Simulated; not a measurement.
# Field gradients of BN with Mn replacing B from run to run

Cell of run 1: a supercell of BN (zinc blende type, F-43m) built from an entry of the Crystallography Open Database (COD), with the ions relaxed around the defect (PBE).

```
Mn B N
1.0
     0.00000    5.42250    5.42250
     5.42250    0.00000    5.42250
     5.42250    5.42250    0.00000
Mn B N
1 26 27
Direct
  0.00090 0.00090 0.99965
  0.00182 0.00182 0.33410
  0.00178 0.00178 0.66302
  0.00192 0.33381 0.00236
  0.00037 0.33315 0.33352
  0.00191 0.33373 0.66254
  0.00178 0.66287 0.00215
  0.00181 0.66278 0.33378
  0.00091 0.66628 0.66668
  0.33381 0.00192 0.00236
  0.33315 0.00037 0.33352
  0.33373 0.00191 0.66254
  0.33318 0.33318 0.00068
  0.33318 0.33318 0.33355
  0.33299 0.33299 0.66729
  0.33357 0.66241 0.00228
  0.33298 0.66690 0.33345
  0.33297 0.66689 0.66722
  0.66287 0.00178 0.00215
  0.66278 0.00181 0.33378
  0.66628 0.00091 0.66668
  0.66241 0.33357 0.00228
  0.66690 0.33298 0.33345
  0.66689 0.33297 0.66722
  0.66632 0.66632 0.00125
  0.66687 0.66687 0.33340
  0.66632 0.66632 0.66666
  0.09486 0.09486 0.09555
  0.08300 0.08300 0.41732
  0.09470 0.09470 0.71568
  0.08303 0.41715 0.08335
  0.08304 0.41707 0.41711
  0.08387 0.41619 0.75026
  0.09429 0.71657 0.09481
  0.08392 0.74981 0.41667
  0.08393 0.74979 0.75013
  0.41715 0.08303 0.08335
  0.41707 0.08304 0.41711
  0.41619 0.08387 0.75026
  0.41691 0.41691 0.08337
  0.41657 0.41657 0.41697
  0.41658 0.41658 0.75043
  0.41622 0.74986 0.08428
  0.41657 0.75008 0.41695
  0.41622 0.74986 0.75018
  0.71657 0.09429 0.09481
  0.74981 0.08392 0.41667
  0.74979 0.08393 0.75013
  0.74986 0.41622 0.08428
  0.75008 0.41657 0.41695
  0.74986 0.41622 0.75018
  0.74978 0.74978 0.08432
  0.74979 0.74979 0.41665
  0.74993 0.74993 0.75033
```

Atoms are numbered from 1 in the order listed; like atoms form one site, named after its first atom.

All runs are DFT with the program (plane waves and PAW, scalar-relativistic unless spin–orbit coupling is named, Γ-centred meshes, Fermi–Dirac smearing where given) in this cell, at cell charge -1. Start moments of run 1 as typed (μB): 5 on each Mn, none on the rest.

Run 1: PBE, with a start moment, atoms relaxed; 420 eV, 3×3×3 k-points, smearing 0.01 eV.
Run 2: r2SCAN, with a start moment, at the relaxed atoms; 500 eV, 3×3×3 k-points, smearing 0.01 eV.
Run 3: PBE+U, with a start moment, at the relaxed atoms; 420 eV, 3×3×3 k-points, smearing 0.01 eV (U = 3.9 eV on Mn d).

```tsv
run	Mn V_zz (η)	N30 V_zz (η)	N34 V_zz (η)	absolute moment (μB)
1	-1.18 (0.91)	-3.86 (0.01)	-3.65 (0.02)	0.6
2	?	?	?	?
3	-0.35 (0.82)	-5.94 (0.00)	-5.90 (0.00)	5.0
```

V_zz in 10²¹ V/m²; 3 of the 32 sets of like atoms are followed.

Q: Estimate the row of run 2.

A: Mn: -0.35 (0.82); N30: -5.89 (0.00); N34: -5.84 (0.00); absolute moment (μB): 5.0. It lies nearest to run 3, from whose tensors on these sites it differs by 0.06 at most (largest principal value of the difference, on N30). Taken one at a time, the Hubbard term moves the tensors on these sites by up to 2.25 (largest principal value of the change, on N34), the functional (r2SCAN with its higher cutoff) by 2.20 (N34). Without a gap such differences can lie within the error of the k-mesh, so this order isn't firm. The absolute moment differs between the runs, so they don't all stand in one spin state.

The defect repeats with the cell of 54 atoms, so it feels its images: sites between two images don't show the values beside a lone defect, and zeros or small values of η there can come from the images' arrangement. The centre was started off its lattice site, so that it could distort. A uniform background compensates the cell's charge. In run 2 the program didn't check the stability of the electronic state in full, so a lower one may lie near. In run 1 the defect cell has no gap above 0.1 eV, so the values hang on the smearing and the k-mesh. Run 1: The run lost most of its start moments on Mn; a state with other moments may lie lower.

Run times: 3 timed runs behind this (inputs of 54 atoms) needed 89 s to 14 min of wall time each, on 4 threads of Arm Neoverse V2. Launch command: `dft run input.yaml --threads 4 --pin off --max-ram 8192MiB --backend cpu --events-out ev --progress --plain --runs-dir out`. The hosts were shared with other jobs. The program was a development build.
